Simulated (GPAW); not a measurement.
The system is Sn.

```
CELL_PARAMETERS angstrom
0.00000 3.23334 3.23334
3.23334 0.00000 3.23334
3.23334 3.23334 0.00000
ATOMIC_POSITIONS crystal
Sn 0.75000 0.75000 0.75000
Sn 0.50000 0.50000 0.50000
```

This isn't the form of Sn at room conditions, which is tetragonal (white tin).

* Program: GPAW 26.7.0
* Task: relaxation of cell and atoms
* Functional: revPBE
* Dispersion: D4
* Potentials or basis: the program's PAW data sets (release 1.2.1) made for this functional
* Cutoff: 600 eV
* Basis: pw
* k mesh: 7 × 7 × 7
* Occupations: fermi-dirac, width 0.05 eV
* Spin: no spin polarisation

At the start: pressure 1.8 GPa; volume 33.80 Å³/atom.

Task: Where does the relaxation end?

Result: Over 3 steps the energy falls by 7.9 meV/atom and the volume is 35.15 Å³/atom (+4.0 %); space group Fd-3m (No. 227, to 0.05 Å).

The path:
```
step  energy change (eV)  largest force (eV/Å)  pressure (GPa)  volume (Å³)
   1              0.0000                0.0000            1.84        67.61
   2             -0.0059                0.0000            1.44        68.17
   3             -0.0158                0.0000            0.08        70.30
```

Final structure:
```xyz
2
Lattice="0.0000 3.2758 3.2758 3.2758 0.0000 3.2758 3.2758 3.2758 0.0000" Properties=species:S:1:pos:R:3 pbc="T T T"
Sn    4.9137    4.9137    4.9137
Sn    3.2758    3.2758    3.2758
```

Caveat: the real-space grid changes only in steps as the cell moves; pairwise dispersion overbinds metals, which lowers pressure and volume.

Cost: the revPBE+D4 cell relaxation behind this (2 atoms in its input) took 62 s of wall time on one thread of Arm Neoverse V1. The host was shared with other jobs.
